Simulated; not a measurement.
## Ba3W2O9: gradients before and after relaxing the atoms

Start: a structure deposited in the COD.

```cif
data_Ba3W2O9
_symmetry_space_group_name_H-M 'R-3c:H'
_symmetry_Int_Tables_number 167
_cell_length_a 10.1300
_cell_length_b 10.1300
_cell_length_c 13.9600
_cell_angle_alpha 90.000
_cell_angle_beta 90.000
_cell_angle_gamma 120.000
loop_
_atom_site_label
_atom_site_type_symbol
_atom_site_symmetry_multiplicity
_atom_site_Wyckoff_symbol
_atom_site_fract_x
_atom_site_fract_y
_atom_site_fract_z
Ba Ba 18 e 0.3334 0.3333 0.5833
W W 12 c 0.0000 0.0000 0.6460
O11 O 36 f 0.5000 0.3333 0.4167
O23 O 18 e 0.1667 0.0000 0.2500
```

One atom of each set is listed; the run and its k-mesh use a cell of 28 atoms with edges of 7.47, 7.47, 7.47 Å.

The numbers come from a DFT calculation (PBE, plane waves and PAW, scalar-relativistic, 420 eV cutoff, Γ-centred 3×3×3 k-points, Fermi–Dirac smearing 0.02 eV).

The largest force at the start is 3.1 eV/Å. Relaxing the ions at fixed cell moves them by 0.203 Å at most (atom 26, O) and 0.112 Å rms. End positions:

Ba (0.3382, 0.3333, 0.5833)
W (0.0000, 0.0000, 0.6446)
O11 (0.5048, 0.3346, 0.4221)
O23 (0.1467, 0.0000, 0.2500)

```tsv
site	moved (Å)	first shell before	first shell after	V_zz before (10²¹ V/m²)	η before
Ba	0.049	12 O at 2.87–2.92 Å	12 O at 2.81–3.01 Å	-2.44	0.31
W	0.020	6 O at 1.90–2.23 Å	6 O at 1.82–2.09 Å	12.68	0.00
O11	0.087	1 W at 1.90 Å	1 W at 1.82 Å	-1.73	0.69
O23	0.203	2 W at 2.23 Å, angle 81°	2 W at 2.09 Å, angle 89°	5.54	0.79
```

(1) How do the gradients change?

## Answers

(1) 

| site | V_zz after | η after | change of V_zz |
| --- | --- | --- | --- |
| Ba | 2.14 | 0.77 | – |
| W | 20.9 | 0.00 | +8.27 |
| O11 | -2.24 | 0.13 | -0.51 |
| O23 | -4.15 | 0.36 | – |

The largest change of V_zz along a kept axis is on W, from 12.68 to 20.9. In per cent, |V_zz| changes by +65 on W, +30 on O (all sites that start above 0.5, bar those whose gradient vanishes or changes sign or whose main axis turns by over 40°). On O11 V_xx and V_yy change places (or their axes turn by over 50°), so the two values of η hide a larger change. On O23, Ba the largest principal value lies along another axis in the second run, so the two V_zz can't be compared directly. Forces this large mark an entry whose positions are poorly determined or wrongly transcribed.

Without spin–orbit coupling the gradients at and beside W can be off by some per cent, at some sites by more.
Before: The database positions are far from the calculated equilibrium, so these values describe the entry as written and may be far from the real compound's.
After: The database positions were far from equilibrium, so the relaxed structure may not be the compound's real one.

Of two timed runs behind this (inputs of 28 atoms), the shorter took 53 s of wall time and the longer 3.9 min, on one thread of Arm Neoverse V1. Launch command: `dft run input.yaml --threads 1 --pin off --max-ram 3072MiB --backend cpu --events-out ev --progress --plain --runs-dir out`. The hosts were shared, so the times are rough. The program was a development build.
